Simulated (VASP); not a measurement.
# Cs2SnI6 (Fm-3m) in VASP: a series of runs, part 2 of 2

VASP 6.6.1. Earlier steps stand in the parts before.

## 3. Single point, r2SCAN

This run uses another cell than the first one, of 46.06 Å³/atom, 1.055 times its volume.

The input, POSCAR:

```
Cs2SnI6
1.0
    0.0000000000      5.9182332201      5.9182332201
    5.9182332201      0.0000000000      5.9182332201
    5.9182332201      5.9182332201      0.0000000000
Cs Sn I
2 1 6
Direct
    0.2500000000      0.2500000000      0.2500000000
    0.7500000000      0.7500000000      0.7500000000
    0.0000000000      0.0000000000      0.0000000000
    0.7562183537      0.2437816463      0.2437816463
    0.2437816463      0.7562183537      0.2437816463
    0.2437816463      0.7562183537      0.7562183537
    0.7562183537      0.2437816463      0.7562183537
    0.2437816463      0.2437816463      0.7562183537
    0.7562183537      0.7562183537      0.2437816463
```

The input, INCAR.step1:

```
PREC = Accurate
ENCUT = 550
ISMEAR = 0
SIGMA = 0.1
LREAL = False
LASPH = True
NELM = 120
NBANDS = 47
GGA = PE
ALGO = Normal
EDIFF = 1E-5
LWAVE = True
LCHARG = False
GGA_COMPAT = False
```

The input, INCAR.step2:

```
PREC = Accurate
ENCUT = 550
EDIFF = 1E-6
ISMEAR = 0
SIGMA = 0.1
LREAL = False
LASPH = True
NELM = 120
ALGO = Normal
ISIF = 2
LWAVE = False
LCHARG = True
METAGGA = R2SCAN
LMIXTAU = True
LELF = True
LVHAR = True
NBANDS = 47
ISTART = 1
GGA_COMPAT = False
```

The input, KPOINTS:

```
Automatic mesh
0
Gamma
  6 6 6
```

Potentials or basis: VASP PAW PBE potentials, release 64 (Cs_sv, Sn_d, I).

Run with:

```bash
> cat potpaw_PBE.64/Cs_sv/POTCAR potpaw_PBE.64/Sn_d/POTCAR potpaw_PBE.64/I/POTCAR > POTCAR
> cp INCAR.step1 INCAR
> mpirun -np 1 vasp_std > vasp.out
> cp INCAR.step2 INCAR
> mpirun -np 1 vasp_std > vasp.out
```

OUTCAR:

```text
PREC = Accurate
   ENCUT = 550
   EDIFF = 1E-6
   ISMEAR = 0
   LREAL = False
   LASPH = True
   NELM = 120
   ISIF = 2
   METAGGA = R2SCAN
   ISTART = 1

 ion  position               nearest neighbor table
   1  0.250  0.250  0.250-
   2  0.750  0.750  0.750-
   3  0.000  0.000  0.000-   4 2.89   5 2.89   6 2.89   7 2.89   8 2.89   9 2.89
   4  0.756  0.244  0.244-   3 2.89
   5  0.244  0.756  0.244-   3 2.89
   6  0.244  0.756  0.756-   3 2.89
   7  0.756  0.244  0.756-   3 2.89
   8  0.244  0.244  0.756-   3 2.89
   9  0.756  0.756  0.244-   3 2.89

  LATTYP: Found a face centered cubic cell.
 ALAT       =    11.8364664402

  Lattice vectors:

 A1 = (   0.0000000000,   5.9182332201,   5.9182332201)
 A2 = (   5.9182332201,   0.0000000000,   5.9182332201)
 A3 = (   5.9182332201,   5.9182332201,   0.0000000000)

Analysis of symmetry for initial positions (statically):
=====================================================================
 Subroutine PRICEL returns:
 Original cell was already a primitive cell.

 Routine SETGRP: Setting up the symmetry group for a
 face centered cubic supercell.

 Subroutine GETGRP returns: Found 48 space group operations
 (whereof 48 operations were pure point group operations)
 out of a pool of 48 trial point group operations.

The static configuration has the point symmetry O_h .

Analysis of symmetry for dynamics (positions and initial velocities):
=====================================================================
 Subroutine PRICEL returns:
 Original cell was already a primitive cell.

 Routine SETGRP: Setting up the symmetry group for a
 face centered cubic supercell.

 Subroutine GETGRP returns: Found 48 space group operations
 (whereof 48 operations were pure point group operations)
 out of a pool of 48 trial point group operations.

The dynamic configuration has the point symmetry O_h .

 Subroutine INISYM returns: Found 48 space group operations
 (whereof 48 operations are pure point group operations),
 and found     1 'primitive' translations

----------------------------------------------------------------------------------------

                                     Primitive cell

  volume of cell :     414.5780

  direct lattice vectors                    reciprocal lattice vectors
     0.000000000  5.918233220  5.918233220    -0.084484673  0.084484673  0.084484673
     5.918233220  0.000000000  5.918233220     0.084484673 -0.084484673  0.084484673
     5.918233220  5.918233220  0.000000000     0.084484673  0.084484673 -0.084484673

  length of vectors
     8.369645685  8.369645685  8.369645685     0.146331747  0.146331747  0.146331747

  position of ions in fractional coordinates (direct lattice)
     0.250000000  0.250000000  0.250000000
     0.750000000  0.750000000  0.750000000
     0.000000000  0.000000000  0.000000000
     0.756218354  0.243781646  0.243781646
     0.243781646  0.756218354  0.243781646
     0.243781646  0.756218354  0.756218354
[... 40 lines left out ...]
 Found     16 irreducible k-points:

 Following reciprocal coordinates:
            Coordinates               Weight
  0.000000  0.000000  0.000000      1.000000
  0.166667  0.000000  0.000000      8.000000
  0.333333  0.000000  0.000000      8.000000
  0.500000  0.000000  0.000000      4.000000
  0.166667  0.166667  0.000000      6.000000
  0.333333  0.166667  0.000000     24.000000
[... 8 lines left out ...]
 -0.333333  0.333333  0.166667     24.000000
 -0.333333  0.500000  0.166667     12.000000
   k-points           NKPTS =     16   k-points in BZ     NKDIM =     16   number of bands    NBANDS=     47
   number of dos      NEDOS =    301   number of ions     NIONS =      9
   total plane-waves  NPLWV = 262144
   dimension x,y,z NGX =    64 NGY =   64 NGZ =   64
   dimension x,y,z NGXF=   128 NGYF=  128 NGZF=  128
   ions per type =               2   1   6
   NGX,Y,Z   is equivalent  to a cutoff of  12.71, 12.71, 12.71 a.u.
   NGXF,Y,Z  is equivalent  to a cutoff of  25.42, 25.42, 25.42 a.u.
 SYSTEM =  unknown system
   PREC   = accura    normal or accurate (medium, high low for compatibility)
   ISTART =      1    job   : 0-new  1-cont  2-samecut
   ICHARG =      0    charge: 1-file 2-atom 10-const
   ISPIN  =      1    spin polarized calculation?
   LNONCOLLINEAR =      F non collinear calculations
   LSORBIT =      F    spin-orbit coupling
   LASPH  =      T    aspherical Exc in radial PAW
   ENCUT  =  550.0 eV  40.42 Ry    6.36 a.u.  16.00 16.00 16.00*2*pi/ulx,y,z
   NELM   =    120;   NELMIN=  2; NELMDL=  0     # of ELM steps
   EDIFF  = 0.1E-05   stopping-criterion for ELM
   LREAL  =      F    real-space projection
   EDIFFG = 0.1E-04   stopping-criterion for IOM
   NSW    =      0    number of steps for IOM
   IBRION =     -1    ionic relax: 0-MD 1-quasi-New 2-CG
   NFREE  =      0    steps in history (QN), initial steepest desc. (CG)
   ISIF   =      2    stress and relaxation
   ISYM   =      2    0-nonsym 1-usesym 2-fastsym
   POTIM  = 0.5000    time-step for ionic-motion
   TEBEG  =    0.0;   TEEND  =   0.0 temperature during run
   PSTRESS=    0.0 pullay stress
   NELECT =      74.0000    total number of electrons
   NUPDOWN=      -1.0000    fix difference up-down
   EMIN   =  10.00;   EMAX   =-10.00  energy-range for DOS
   EFERMI =   0.00;   METHOD = LEGACY
   ISMEAR =     0;   SIGMA  =   0.10  broadening in eV -4-tet -1-fermi 0-gaus
   EFERMI_NEDOS =   21; number of points for ismear=-14 and -15
   IALGO  =     38    algorithm
   IMIX   =      4    mixing-type and parameters
     AMIX     =   0.40;   BMIX     =  1.00
     AMIX_MAG =   1.60;   BMIX_MAG =  1.00
  volume/ion in A,a.u.               =      46.06       310.86
  Fermi-wavevector in a.u.,A,eV,Ry     =   0.921757  1.741869 11.560011  0.849637
  Thomas-Fermi vector in A             =   2.047209
   LORBIT       =      0    0 simple, 1 ext, 2 COOP (PROOUT), +10 PAW based schemes
   METAGGA = R2SCAN    functional components
   LHFCALC =     F    Hartree Fock is set to
   AEXX    =    0.0000 exact exchange contribution
   IVDW    =     0    specifies the selected vdW correction
   LEPSILON=     F    determine dielectric tensor
   LRPA    =     F    only Hartree local field effects (RPA)
 non-spin polarized calculation
 Gauss-broadening in eV      SIGMA  =   0.10
  energy-cutoff  :      550.00
  volume of cell :      414.58
 maximum number of plane-waves:     12194
   NGX = 33   NGY = 33   NGZ = 33

 number of electron      74.0000000 magnetization

 Free energy of the ion-electron system (eV)
  ---------------------------------------------------
  ext. energy  EPLUGINS =         0.00000000
  ---------------------------------------------------
  free energy    TOTEN  =      -231.78864902 eV

  energy without entropy =     -231.78863844  energy(sigma->0) =     -231.78864373

 E-fermi :   1.4379     XC(G=0):  -8.0926

 val. band max:        1.1888305918   @ k =   0.0000   0.0000   0.0000
 cond. band min:       1.6383563580   @ k =   0.0000   0.0000   0.0000
 fundamental gap:      0.4495257662
 Fermi energy:         1.4378903073

 k-point     1 :       0.0000    0.0000    0.0000
  band No.  band energies     occupation
      1     -20.8815      2.00000
      2     -20.8815      2.00000
      3     -20.8142      2.00000
      4     -20.8142      2.00000
      5     -20.8142      2.00000
      6     -19.8188      2.00000
[... 789 lines left out ...]
     46       7.8599      0.00000
     47       8.0117      0.00000

------------------------ aborting loop because EDIFF is reached ----------------------------------------

  FORCE on cell =-STRESS in cart. coord.  units (eV):
  Direction    XX          YY          ZZ          XY          YZ          ZX
  --------------------------------------------------------------------------------------
  -------------------------------------------------------------------------------------
  Total       -0.0060707     -0.0060707     -0.0060707      0.0000000     -0.0000000      0.0000000
  in kB       -0.0234609     -0.0234609     -0.0234609      0.0000000     -0.0000000      0.0000000
  external PRESSURE =      -0.0234609 kB  Pullay stress =       0.0000000 kB

 VOLUME and BASIS-vectors are now :
 -----------------------------------------------------------------------------
  energy-cutoff  :      550.00
  volume of cell :      414.58
      direct lattice vectors                 reciprocal lattice vectors
     0.000000000  5.918233220  5.918233220    -0.084484673  0.084484673  0.084484673
     5.918233220  0.000000000  5.918233220     0.084484673 -0.084484673  0.084484673
     5.918233220  5.918233220  0.000000000     0.084484673  0.084484673 -0.084484673

 POSITION                                       TOTAL-FORCE (eV/Angst)
 -----------------------------------------------------------------------------------
      2.95912      2.95912      2.95912         0.000000      0.000000     -0.000000
      8.87735      8.87735      8.87735         0.000000      0.000000     -0.000000
      0.00000      0.00000      0.00000         0.000000      0.000000     -0.000000
      2.88551      5.91823      5.91823        -0.002535      0.000000     -0.000000
      5.91823      2.88551      5.91823         0.000000     -0.002535     -0.000000
      8.95095      5.91823      5.91823         0.002535      0.000000     -0.000000
      5.91823      8.95095      5.91823         0.000000      0.002535     -0.000000
      5.91823      5.91823      2.88551         0.000000      0.000000     -0.002535
      5.91823      5.91823      8.95095         0.000000      0.000000      0.002535
 -----------------------------------------------------------------------------------
    total drift:                               -0.000000     -0.000000      0.000000

  FREE ENERGIE OF THE ION-ELECTRON SYSTEM (eV)
  ---------------------------------------------------
  free  energy   TOTEN  =      -231.7886490242 eV

  energy  without entropy=     -231.7886384388  energy(sigma->0) =     -231.78864373
```

It took 18 min on 1 thread of Intel Xeon Platinum 8488C (Sapphire Rapids), shared host; peak memory 0.78 GiB.

What came out:

- Free energy: -231.7886 eV
- Pressure: 0.0 GPa
- Band gap on the k mesh: 0.45 eV, direct

Forces on the atoms (eV/Å):
```
Cs   0.000  0.000  0.000
Cs   0.000  0.000  0.000
Sn   0.000  0.000  0.000
I   -0.003  0.000  0.000
I    0.000 -0.003  0.000
I    0.003  0.000  0.000
I    0.000  0.003  0.000
I    0.000  0.000 -0.003
I    0.000  0.000  0.003
```

Caveat: the PAW data sets were made with another functional, which shifts forces and pressure a little; spin-orbit coupling is left out, which moves the levels of the heavy elements. A k mesh can miss the band edges.
